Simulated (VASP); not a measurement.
Runs of VASP 6.6.1 on GdMn2Si2. It takes space group I4/mmm (No. 139, tetragonal). Conventional cell: a = 3.924 Å, b = 3.924 Å, c = 10.081 Å, α = 90.00°, β = 90.00°, γ = 90.00°. Around Gd (site symmetry 4/mmm) lie 8 Si at 3.05 Å and 8 Mn at 3.19 Å. Around Mn (site symmetry -4m2) lie 4 Si at 2.32 Å. Around Si (site symmetry 4mm) lie 4 Mn at 2.32 Å and 1 Si at 2.55 Å. The cell is a database's computed one.

```csv
level,potentials or basis,U,k mesh,cutoff (eV),gap on the mesh (eV),pressure (GPa),moment (μB),largest force (eV/Å)
PBEsol+U,"VASP PAW PBE potentials, release 64 (Gd, Mn_sv, Si)",Gd f U = 6.0 eV,12 × 12 × 12,600,none,-1.7,10.41,0.49
PBEsol+U,"VASP PAW PBE potentials, release 64 (Gd, Mn_pv, Si)",Gd f U = 6.0 eV,12 × 12 × 12,700,none,-0.8,10.41,0.50
r2SCAN,"VASP PAW PBE potentials, release 64 (Gd, Mn_pv, Si)",-,12 × 12 × 12,520,none,4.4,(b),(a)
PBEsol+U,"VASP PAW PBE potentials, release 64 (Gd, Mn, Si)",Gd f U = 6.0 eV,12 × 12 × 12,500,none,-0.7,10.41,(c)
PBEsol+U,"VASP PAW PBE potentials, release 64 (Gd, Mn_pv, Si)",Gd f U = 6.0 eV,17 × 17 × 17,520,none,-0.8,10.42,0.51
```

Alike in all rows: task electric field gradients; spin collinear, ferromagnetic start; cell as given; smearing fermi-dirac 0.05 eV.

Task: Estimate the missing entries.

Result: (a) 0.93; (b) 11.10; (c) 0.52.

Caveats: the PAW data sets were made with another functional, which shifts forces and pressure a little; spin-orbit coupling is left out, which moves the levels of the heavy elements; without U or exact exchange the f levels are misplaced, which can close gaps and shift moments and volumes (some runs).

A k mesh can miss the band edges, and the runs leave out spin-orbit coupling on Gd.

A gap of «none» marks a metal or a gap under the smearing width.

The runs don't all hold the same shells in valence.

Cost: 5 timed runs behind this (inputs of 5 atoms) needed 24 min to 2.9 h of wall time each (median 41 min), on one MPI rank of Intel Xeon 6975P-C (Granite Rapids). Launch command: `mpirun -np 1 vasp_std > vasp.out`. The hosts were shared, so the times are rough.
